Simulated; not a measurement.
A run on Zn₂SeS that went wrong

The input below was meant for crystalline Zn₂SeS, with PBE, plane waves and PAW.

```yaml
crystal:
  lattice:
    - [1.9537496344, 1.1279978773, 6.383653157]
    - [-1.9537496344, 1.1279978773, 6.383653157]
    - [0.0, -2.2559957547, 6.383653157]
  atoms:
    - { symbol: Zn, position: [0.00374386, 0.00374386, 0.00374386] }
    - { symbol: Zn, position: [0.49637739, 0.49637739, 0.49637739] }
    - { symbol: Se, position: [0.62452694, 0.62452694, 0.62452694] }
    - { symbol: S, position: [0.12535081, 0.12535081, 0.12535081] }
total_charge: -1
basis:
  ecutwfc: 420
kpoints:
  mp_grid: { grid: [9, 9, 9] }
hamiltonian:
  xc: pbe
scf:
  occupations: { method: fixed }
output:
  forces: true
  stress: true
  eigenvalues: true
```

Output, shortened:

```text
Error: inconsistent input (scf.occupations.method, magnetization): a σ = 0 step fill (method: fixed, or a smearing width below the step floor) cannot realise an odd electron count (47) without a locked total moment — the per-k integer fill puts the same N_el/2 bands in each spin channel …
```

**Question.** What is the cause?
A. Starting moments without spin polarisation
B. Lattice vectors converted from bohr twice
C. Too few SCF iterations allowed
D. An atom listed twice
E. A charge on a gapped cell under fixed occupations

**Answer.** E. An odd number of electrons can't fill whole bands in two equal spin channels. The cure is a smearing, or a spin lock.

The change to the input:

```diff
 scf:
-  occupations: { method: fixed }
+  occupations: { method: gaussian, width: 0.05 }
```

The mended run converges, with a pressure of 7.57 GPa, no gap.